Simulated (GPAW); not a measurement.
FeSi2 (Linzhiite):

```
CELL_PARAMETERS angstrom
2.68400 0.00000 0.00000
0.00000 2.68400 0.00000
0.00000 0.00000 5.12800
ATOMIC_POSITIONS crystal
Fe 0.00000 0.00000 0.00000
Si 0.50000 0.50000 0.73000
Si 0.50000 0.50000 0.27000
```

- Program: GPAW 26.7.0
- Task: relaxation of cell and atoms
- Functional: PBEsol
- Dispersion: D4
- Potentials or basis: PAW data sets generated in the run's folder for this functional
- Cutoff: 600 eV
- Basis: pw
- k mesh: 7 × 7 × 4
- Occupations: fermi-dirac, width 0.05 eV
- Spin: collinear spin, ferromagnetic start
- Starting moments: [3.0, 0.0, 0.0] μB

At the start: pressure -2.3 GPa; volume 12.31 Å³/atom.

Q: Where does the relaxation end?

A: Over 5 steps the energy falls by 3.2 meV/atom and the volume is 12.15 Å³/atom (-1.3 %); space group P4/mmm (No. 123, to 0.05 Å); moment 0.12 μB per cell.

Step by step:
```csv
step,energy change (eV),largest force (eV/Å),pressure (GPa),volume (Å³)
1,0.0000,0.3946,-2.29,36.94
2,-0.0051,0.2265,-2.02,36.85
3,-0.0090,0.0806,-1.01,36.61
4,-0.0093,0.0567,-0.70,36.56
5,-0.0096,0.0003,0.01,36.45
```

Final structure:
```yaml
crystal:
  lattice:
    - [2.67566, 0.00000, 0.00000]
    - [0.00000, 2.67566, 0.00000]
    - [0.00000, 0.00000, 5.09080]
  atoms:
    - { symbol: Fe, position: [0.00000, 0.00000, 0.00000] }
    - { symbol: Si, position: [0.50000, 0.50000, 0.72735] }
    - { symbol: Si, position: [0.50000, 0.50000, 0.27265] }
```

Caveat: each step starts from the last one's moments, so a moment once lost doesn't come back; the real-space grid changes only in steps as the cell moves; pairwise dispersion overbinds metals, which lowers pressure and volume.

The PBEsol+D4 cell relaxation behind this (3 atoms in its input) took 4.3 min on one thread of Intel Xeon at 2.5 GHz (Skylake/Cascade Lake). The host was shared, so the time is rough.
